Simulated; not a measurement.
## MnPt: the effect of functional

Crystal: MnPt.

```
Pt Mn
1.0
     2.88550    0.00000    0.00000
     0.00000    2.88550    0.00000
     0.00000    0.00000    3.73178
Pt Mn
1 1
Cartesian
  1.4428 1.4428 1.8659
  0.0000 0.0000 0.0000
```

The cell isn't the ideal one: volume scaled by 1.06.

Alike in all runs:

* Program: an electronic-structure code
* Task: single point
* Potentials or basis: built-in PAW
* k mesh: 9 × 9 × 7
* Occupations: fermi-dirac, width 0.05 eV
* Spin: collinear spin, ferromagnetic start
* Starting moments: [0.0, 4.0] μB

```tsv
functional	cutoff	pressure (GPa)	moment (μB)
LDA	420 eV (not typed: the program's choice for these potentials)	-18.0	4.22
PBEsol	420 eV (not typed: the program's choice for these potentials)	?	?
r2SCAN	500 eV (not typed: the program's choice for these potentials)	-5.9	4.45
```

Task: What does the run with functional PBEsol give?

Result: Pressure -12.0 GPa; moment 4.31 μB.

Caveats: the PAW data sets come from PBE, with cores solved anew for the run's functional, which leaves a small shift of forces and pressure; the magnetic or orbital state may not be the lowest (some runs).

Wall time of the runs with 2 atoms in the input: LDA single point, 5.6 s; PBEsol single point, 5.9 s; r2SCAN single point, 17 s. They ran on 2 threads of AMD EPYC (Zen 3). The times give a sense of scale, and aren't a controlled comparison. The hosts were shared, and the program was a development build.
